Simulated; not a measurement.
A relaxation computed with an electronic-structure code, from input to last step.

```yaml
crystal:
  lattice:
    - [-3.0939201469, 3.0939201469, 2.5140535973]
    - [3.0939201469, -3.0939201469, 2.5140535973]
    - [3.0939201469, 3.0939201469, -2.5140535973]
  atoms:
    - { symbol: Ta, position: [0.161082212, 0.661082212, 0.8221644241] }
    - { symbol: Ta, position: [0.661082212, 0.838917788, 0.5] }
    - { symbol: Ta, position: [0.338917788, 0.161082212, 0.5] }
    - { symbol: Ta, position: [0.838917788, 0.338917788, 0.1778355759] }
    - { symbol: Co, position: [0.75, 0.75, 0.0] }
    - { symbol: Co, position: [0.25, 0.25, 0.0] }
basis:
  ecutwfc: 420
kpoints:
  mp_grid: { grid: [10, 10, 10] }
hamiltonian:
  xc: pbe
scf:
  occupations: { method: gaussian, width: 0.1 }
output:
  forces: true
  stress: true
  eigenvalues: true
relax:
  adjacent_minimum: "off"
  f_tol: 0.01
  max_steps: 30
  cell: { stress_tol: 0.1, fix: [volume] }
```

```bash
dft run input.yaml --threads 1 --pin off --max-ram 2560MiB --backend cpu --events-out ev --progress --plain --runs-dir out
```

The calculation used an electronic-structure code, DFT PBE, scalar-relativistic, plane waves, PAW.

The volume is held at 1.03 times that of the relaxed cell.

Of 4 frames 3 are shown, positions in Å and forces in eV/Å; the SCF threshold varies from step to step. Steps run on the plane waves of an earlier cell, with a Pulay correction in the pressure. The basis is chosen afresh for the last frame, the zero of the energies, and at times for earlier ones too; energy and pressure step there, also at an unchanged geometry. The mark taken_back stands on steps that the optimiser undid.

```xyz
6
Lattice="-3.0939 3.0939 2.5141 3.0939 -3.0939 2.5141 3.0939 3.0939 -2.5141" Properties=species:S:1:pos:R:3:forces:R:3 pbc="T T T" step=1 free_energy_over_end_meV_per_atom=0.07 pressure_GPa=-6.22
Ta    4.0907    0.9968    0.0000    0.0432    0.0432    0.0000
Ta    2.0972    0.9968    2.5141   -0.0432    0.0432    0.0000
Ta    0.9968    2.0972    0.0000    0.0432   -0.0432    0.0000
Ta   -0.9968    2.0972    2.5141   -0.0432   -0.0432    0.0000
Co    0.0000    0.0000    3.7711    0.0000    0.0000    0.0000
Co    0.0000    0.0000    1.2570    0.0000    0.0000    0.0000
6
Lattice="-3.0940 3.0940 2.5139 3.0940 -3.0940 2.5139 3.0940 3.0940 -2.5139" Properties=species:S:1:pos:R:3:forces:R:3 pbc="T T T" step=2 free_energy_over_end_meV_per_atom=0.43 pressure_GPa=-6.05 taken_back
Ta    4.0989    1.0048    0.0000   -0.1105   -0.1105    0.0000
Ta    2.0892    1.0048    2.5139    0.1105   -0.1105    0.0000
Ta    1.0048    2.0892    0.0000   -0.1105    0.1105    0.0000
Ta   -1.0048    2.0892    2.5139    0.1105    0.1105    0.0000
Co    0.0000    0.0000    3.7708    0.0000    0.0000    0.0000
Co    0.0000    0.0000    1.2569    0.0000    0.0000    0.0000
6
Lattice="-3.0937 3.0937 2.5144 3.0937 -3.0937 2.5144 3.0937 3.0937 -2.5144" Properties=species:S:1:pos:R:3:forces:R:3 pbc="T T T" step=4 free_energy_over_end_meV_per_atom=0.00 pressure_GPa=-6.18
Ta    4.0927    0.9990    0.0000   -0.0003   -0.0003    0.0000
Ta    2.0948    0.9990    2.5144    0.0003   -0.0003    0.0000
Ta    0.9990    2.0948    0.0000   -0.0003    0.0003    0.0000
Ta   -0.9990    2.0948    2.5144    0.0003    0.0003    0.0000
Co    0.0000    0.0000    3.7716    0.0000    0.0000    0.0000
Co    0.0000    0.0000    1.2572    0.0000    0.0000    0.0000
```

It took 74 s on 1 thread of Intel(R) Xeon(R) Platinum 8488C (Sapphire Rapids) (shared host), peak memory 0.71 GiB.

Spin–orbit coupling is left out, which can shift energies with elements as heavy as these. Spin polarisation was left out, and a magnetic state may lie lower.